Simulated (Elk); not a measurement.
Doping CuAu through the nuclear charge of Au

Fractional nuclear charges stand for the mean of neighbouring elements (the virtual-crystal approximation); no such atom exists.

The cell is held:

```
cell (Å)
  2.8107 0.0000 0.0000
  0.0000 2.8107 0.0000
  0.0000 0.0000 3.6850
atom  nuclear charge  fractional position
  1  29.00  0.5000 0.5000 0.5000
  2  79.00  0.0000 0.0000 0.0000
```

The cell is entry 1510113 of the Crystallography Open Database, unrelaxed.

All numbers are PBE results (scalar-relativistic) from Elk 11.2.3 (with local patches), with a Γ-centred 11×11×9 k mesh, Fermi–Dirac smearing of 0.054 eV, R·Kmax = 7.5, lmax = 8, sphere radii Cu 2.16, Au 2.52 bohr, no spin polarisation. Methods: all-electron APW+lo with Dirac cores.

Spin–orbit coupling is left out of the bands (the Dirac cores keep it), which matters for the heavy atoms. Elk's basis wasn't converged run by run.

Atom 2 changes charge, and the electrons follow. A fractional atom takes the basis of the next heavier element. The Cu 3s level counts as depth below the Fermi level (valence top where gapped). N(EF) comes from the interpolated density of states, gaps from the mesh and a band path.

```csv
charges,gap (eV),"N(EF), interpolated DOS (states/eV/atom)","sphere electrons − Z, atom 2",interstitial electrons,Cu 3s (eV)
78.80 (Pt–Au),0.00,0.26,-1.431,2.773,112.10
79.00 (Au),0.00,0.26,-1.433,2.769,112.30
79.05 (Au–Hg),0.00,0.28,-1.435,2.769,112.34
79.10 (Au–Hg),0.00,0.29,-1.435,2.769,112.39
79.40 (Au–Hg),0.00,0.29,?,2.770,112.50
host + 0.40 e on a uniform background,0.00,0.30,-1.284,2.926,112.76
```

Task: Fill in "sphere electrons − Z, atom 2" for the row "79.40 (Au–Hg)".

Result: -1.448.

Task: Test the rigid-band picture on the row 79.05 (Au–Hg).

Result: It adds 0.05 electrons a cell. With a mean N(EF) of 0.54 states/eV a cell, rigid bands would move the Fermi level by +0.09 eV. The Cu 3s level deepens by +0.04 eV. The two needn't agree, since the added charge also shifts the potential at the watched atom.

Run times: 6 timed runs behind this (inputs of 2 atoms) took 64 to 82 s of wall time each (median 72 s), on one thread of Arm Neoverse N1. Launch command: `OMP_NUM_THREADS=1 elk`. The machines were shared with other jobs.
